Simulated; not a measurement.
# BaSrO2 (R-3m): reference runs

Aim: a first look at BaSrO2 with PBE, on the cell as given and on a disturbed one.

All numbers are computed with an electronic-structure code; they aren't measurements. Logs are shortened: lines on timing, memory, paths and dates and some standing lists are left out, and cuts for length are marked.

## (1) The structure

Symmetry: R-3m, No. 166, trigonal system. Conventional cell: a = 3.821 Å, b = 3.821 Å, c = 18.771 Å, α = 90.00°, β = 90.00°, γ = 120.00°. Ba (site symmetry -3m) has 6 O at 2.77 Å as nearest neighbours. Around Sr (site symmetry -3m) lie 6 O at 2.65 Å. O (site symmetry 3m) has 3 Sr at 2.65 Å and 3 Ba at 2.77 Å as nearest neighbours.

The cell comes from a database or a generator and needn't be the stable form of this composition.

## (2) Single point, PBE

Input file input.yaml:

```yaml
crystal:
  lattice:
    - [1.9105812687, 1.1030746098, 6.2569878754]
    - [-1.9105812687, 1.1030746098, 6.2569878754]
    - [0.0, -2.2061492196, 6.2569878754]
  atoms:
    - { symbol: Ba, position: [0.0, 0.0, 0.0] }
    - { symbol: Sr, position: [0.5, 0.5, 0.5] }
    - { symbol: O, position: [0.244499, 0.244499, 0.244499] }
    - { symbol: O, position: [0.755501, 0.755501, 0.755501] }
hamiltonian:
  xc: pbe
  pseudopotentials: { kind: paw }
kpoints:
  mp_grid: { grid: [8, 8, 8] }
scf:
  occupations: { method: fermi_dirac, width: 0.05 }
output:
  forces: true
  stress: true
  eigenvalues: true
```

Potentials or basis: built-in PAW.

Launch:

```bash
> dft run input.yaml --threads 2 --pin off --max-ram 5120MiB --backend cpu --events-out ev --progress --plain --runs-dir out
```

Standard output:

```text
Warning: RAYON_NUM_THREADS=2 ignored (pool sized by the plan → 2); use --threads N
basis.fft_grid_basis auto: the FFT boxes are laid along the combinations [[1, 0, -1], [0, 1, -1], [0, 0, 1]] of the cell's own vectors, 3.821, 3.821 and 6.635 Å long. The dense box has 27×27×45 points. Along the cell's own vectors, as sized, it would have 45×45×45, 2.78 times as many. Of the 12 symmetry operations that the crystal satisfies within crystal.symmetry.tolerance (time reversal apart; of a slab, those that keep its plane) the dense box along the cell's own vectors carries 12, and the one as laid loses 8 of those. basis.fft_grid_basis: typed keeps the cell's own vectors: state it where this run's energies or levels are differenced outside the engine with another run's, or held beside a run that keeps those vectors.
Engine: dft, x86_64-unknown-linux-gnu
Pseudopotentials: kind: paw
Pseudopotential: Ba, paw, valence charge 10, recommended cutoff 420 eV (normal), Ba.paw
Pseudopotential: Sr, paw, valence charge 10, recommended cutoff 420 eV (normal), Sr.paw
Pseudopotential: O, paw, valence charge 6, recommended cutoff 420 eV (normal), O.paw
Functional definition: PBE
  parameter kappa = 0.804
  parameter beta = 0.06672455060314922
  exchange = pbe_x(kappa = kappa, mu = beta*pi^2/3)
  correlation = pbe_c(beta = beta)
Crystal: 4 atoms, lattice volume = 79.120 Å³
Basis set: ecut = 420 eV, 1527 PW (Γ), FFT grids on a1−a3, a2−a3, a3, exchange–correlation on 54×54×90 points (8 copies of the dense FFT grid, shifted against one another)
Bands: 20, of which v1, the nominal top of the filled ones, is band 16 counted from 1 (15 counted from 0)
Symmetry: 12 space group operations
Space group: R-3m (ITA 166), of the structure as read, at distance tolerance 4.3e-5 Å
k-points: 65 of 512
Non-local potential: Ba, projectors of the file, l = 0: 3, l = 1: 2, l = 2: 2, l = 3: 2
Non-local potential: Sr, projectors of the file, l = 0: 3, l = 1: 2, l = 2: 2
Non-local potential: O, projectors of the file, l = 0: 2, l = 1: 2, l = 2: 1
PAW form: soft (Blöchl's): semilocal exchange-correlation on the pseudo side does not see the compensation charge
PAW one-centre angular grid: Ba, 194 points (default); XC on 64 Gauss nodes
PAW one-centre angular grid: Sr, 110 points (default); XC on 64 Gauss nodes
PAW one-centre angular grid: O, 110 points (default); XC on 64 Gauss nodes
Initial density: superposition of atomic densities (neutral atoms: chi_scale 0, normalization atom), corrected by the library's trained network
Initial wavefunctions: pseudopotential atomic-orbital guess
Functional: x = pbe(κ = 0.804, μ = 0.2195149727645171), c = pbe(β = 0.06672455060314922)
SCF iter   1: F=—  HF=-10634.086122 eV  |F-HF|=—  |Δ(HF+E_count)|=         —  Δρ=5.86e-4  dr2=1.66e-4  ethr=1.77e-3  ⟨swp⟩=8.6  Hψ=8269  notcnv=0
preconditioner: auto → Resta (q_TF=auto, 2.346 Å⁻¹)  ε∞=3.8  [insulator: Δε(μ)=2.661 eV  Ē_g=13.263 eV  σ=0.050 eV  W_gap=1.00  n_scr=22 (ndim 8)  ℏωp=22.1 eV  f_vac=0.000  D(μ)=0.00/eV (n_scr^D=0)  ε∞_Penn≈3.8]
SCF iter   2: F=—  HF=-10634.085960 eV  |F-HF|=—  |Δ(HF+E_count)|=   1.62e-4  Δρ=5.08e-4  dr2=2.15e-4  ethr=5.20e-7  ⟨swp⟩=3.6  Hψ=3920  notcnv=0
SCF iter   3: F=—  HF=-10634.086058 eV  |F-HF|=—  |Δ(HF+E_count)|=   9.82e-5  Δρ=3.04e-4  dr2=3.62e-5  ethr=5.20e-7  ⟨swp⟩=2.2  Hψ=1791  notcnv=0
SCF iter   4: F=—  HF=-10634.086066 eV  |F-HF|=—  |Δ(HF+E_count)|=   8.09e-6  Δρ=1.23e-4  dr2=9.40e-6  ethr=1.13e-7  ⟨swp⟩=2.0  Hψ=1707  notcnv=0
SCF iter   5: F=—  HF=-10634.086082 eV  |F-HF|=—  |Δ(HF+E_count)|=   1.57e-5  Δρ=6.31e-5  dr2=2.36e-6  ethr=2.94e-8  ⟨swp⟩=2.7  Hψ=2222  notcnv=0
SCF iter   6: F=—  HF=-10634.086087 eV  |F-HF|=—  |Δ(HF+E_count)|=   4.82e-6  Δρ=1.45e-5  dr2=1.11e-7  ethr=7.38e-9  ⟨swp⟩=2.2  Hψ=1988  notcnv=0
SCF iter   7: F=-10634.086087 eV  HF=-10634.086087 eV  |F-HF|=3.97e-9  |Δ(HF+E_count)|=   2.99e-7  Δρ=2.53e-6  dr2=2.95e-9  ethr=3.13e-10  ⟨swp⟩=6.9  Hψ=7012  notcnv=0
SCF 1 converged in 7 iterations: F = -10634.086087 eV  dr2 = 2.95e-9
SCF converged after 7 iterations
Free energy (F): -10634.086087 eV
Harris-Foulkes:  -10634.086087 eV  (|F-HF|=3.97e-9)
Internal energy: -10634.086087 eV  (E = F + TS)
E sigma→0 (E₀):  -10634.086087 eV
Fermi energy:    9.154428 eV
--- Per-component energies (eV) ---
  E_band       = -85.990448
  E_kinetic    = 765.410740
  E_local      = -1472.255513  (includes V_loc(G=0)·N_el)
  E_nonlocal   = 354.916185
  E_hartree    = 451.551406
  E_xc         = -492.574709
  E_vxc        = -490.634657  (∫ρ·V_xc dr)
  E_paw        = -8235.565834  (= ΣΔE_a)
  E_vpaw       = -146.533664  (= ΣTr[D̂ρ^β])
  E_aug_tail   = 0.004764  (compensation charges beyond the density's cutoff)
  E_ewald      = -2005.573126
  E_smearing   = -0.000000  (= −TS)
  E_closure    = -0.000000  (closes the sum)
  Σ components = -10634.086087   (vs F -10634.086087, Δ=0.00e0)
--- Forces (eV/Å), atoms counted from 1 ---
  atom   1  Ba     0.00000000     0.00000000     0.00000000
  atom   2  Sr    -0.00000000    -0.00000000    -0.00000000
  atom   3  O     -0.00000000     0.00000000     0.12277508
  atom   4  O      0.00000000    -0.00000000    -0.12277508
  max |Σ_I F_I| component: 1.16e-18 eV/Å
--- Stress (GPa, compression-positive) ---
       -1.073981       0.000000      -0.000000
        0.000000      -1.073981       0.000000
       -0.000000       0.000000      -0.917295
  P = ⅓ Tr σ = -1.0218 GPa (-10.218 kbar)
--- Band table (eV; the first three rows and the last of 65) ---
  k-point 0: bands = ["-24.7807", "-17.6983", "-8.2308", "-7.0711", "-6.5996", "-6.5996", "-5.9500", "-2.3598", "-2.2961", "-2.2961", "5.9649", "6.7019", "6.7019", "7.6897", "7.6897", "7.7204", "11.4263", "12.7002", "13.2116", "13.2116"]
  k-point 1: bands = ["-24.7736", "-17.6689", "-8.1468", "-7.3431", "-6.6177", "-6.4204", "-6.0140", "-2.4676", "-2.3998", "-2.3512", "6.1829", "6.7732", "6.9056", "7.2556", "7.6234", "7.6239", "11.9921", "12.6620", "13.0356", "13.5761"]
  k-point 2: bands = ["-24.7564", "-17.5965", "-7.9660", "-7.6747", "-6.6607", "-6.3910", "-6.0836", "-2.8007", "-2.5217", "-2.4800", "6.4120", "6.7452", "6.9287", "7.3986", "7.4174", "7.4831", "12.0063", "13.0797", "13.4128", "13.8491"]
  k-point 64: bands = ["-24.7804", "-17.7014", "-7.9606", "-7.4737", "-6.5995", "-6.5995", "-5.8188", "-2.3587", "-2.2979", "-2.2979", "6.5345", "6.8431", "7.1128", "7.1128", "7.1913", "7.1913", "12.3251", "13.4178", "13.6112", "13.7067"]
```

Run time: 2.8 s. Hardware: 2 threads of Intel Xeon at 2.60GHz (Ice Lake), shared host; peak memory 0.47 GiB.

Results:

- Free energy: -10634.0861 eV
- Pressure: -1.0 GPa
- Largest force: 0.123 eV/Å
- Band gap on the k mesh: 2.67 eV, direct

Forces on the atoms (eV/Å):
```
Ba   0.000  0.000  0.000
Sr   0.000  0.000  0.000
O    0.000  0.000  0.123
O    0.000  0.000 -0.123
```

Caveat: the pressure holds a Pulay correction of +0.3 GPa for the finite cutoff; spin-orbit coupling is left out, which moves the levels of the heavy elements.

## (3) Single point, PBE (atoms moved at random, drawn with an rms of 0.05 Å)

Input file input.yaml:

```yaml
crystal:
  lattice:
    - [1.9105812687, 1.1030746098, 6.2569878754]
    - [-1.9105812687, 1.1030746098, 6.2569878754]
    - [0.0, -2.2061492196, 6.2569878754]
  atoms:
    - { symbol: Ba, position: [0.002231, -0.002583, 0.002244] }
    - { symbol: Sr, position: [0.496445, 0.49217, 0.504109] }
    - { symbol: O, position: [0.248571, 0.22467, 0.261802] }
    - { symbol: O, position: [0.761538, 0.751209, 0.76642] }
hamiltonian:
  xc: pbe
  pseudopotentials: { kind: paw }
kpoints:
  mp_grid: { grid: [8, 8, 8] }
scf:
  occupations: { method: fermi_dirac, width: 0.05 }
output:
  forces: true
  stress: true
  eigenvalues: true
```

Potentials or basis: built-in PAW.

Launch:

```bash
> dft run input.yaml --threads 2 --pin off --max-ram 5120MiB --backend cpu --events-out ev --progress --plain --runs-dir out
```

Wall time 17 s (2 threads of Intel Xeon at 2.60GHz (Ice Lake), shared host); peak memory 0.72 GiB.

Results (log left out):

- Free energy: -10634.0482 eV
- Pressure: -1.0 GPa
- Largest force: 0.511 eV/Å
- Band gap on the k mesh: 2.58 eV, direct

Forces in eV/Å, atoms in the order of the input:
```
Ba   0.005 -0.023 -0.360
Sr   0.030 -0.003  0.502
O   -0.047  0.059  0.368
O    0.012 -0.032 -0.510
```

Stress tensor (GPa, compression positive):
```
-1.06  0.05 -0.01
 0.05 -0.94  0.01
-0.01  0.01 -1.02
```

Levels at points of the mesh, in eV from the valence-band top:
| k point | band 12 | band 13 | band 14 | band 15 | band 16 | band 17 | band 18 | band 19 | band 20 |
| --- | --- | --- | --- | --- | --- | --- | --- | --- | --- |
| (0.00, 0.00, 0.00) | -1.09 | -1.09 | -0.07 | -0.06 | -0.04 | 3.60 | 4.77 | 5.35 | 5.39 |
| (0.00, 0.00, -0.50) | -0.95 | -0.82 | -0.67 | -0.44 | -0.24 | 3.50 | 5.14 | 6.71 | 6.95 |
| (0.00, -0.50, 0.00) | -0.98 | -0.84 | -0.69 | -0.43 | -0.27 | 3.57 | 5.11 | 6.70 | 7.03 |
| (0.00, -0.50, -0.50) | -1.08 | -1.06 | -0.14 | -0.06 | -0.01 | 2.60 | 5.85 | 6.56 | 7.74 |
| (-0.50, 0.00, 0.00) | -0.96 | -0.84 | -0.67 | -0.44 | -0.25 | 3.53 | 5.12 | 6.70 | 6.98 |
| (-0.50, 0.00, -0.50) | -1.08 | -1.06 | -0.15 | -0.05 | -0.03 | 2.62 | 5.84 | 6.55 | 7.79 |
| (-0.50, -0.50, 0.00) | -1.08 | -1.06 | -0.14 | -0.05 | 0.00 | 2.58 | 5.86 | 6.58 | 7.74 |
| (-0.50, -0.50, -0.50) | -0.92 | -0.77 | -0.76 | -0.47 | -0.47 | 4.33 | 5.63 | 5.81 | 5.89 |

Caveat: the pressure holds a Pulay correction of +0.3 GPa for the finite cutoff; spin-orbit coupling is left out, which moves the levels of the heavy elements. A k mesh can miss the band edges.
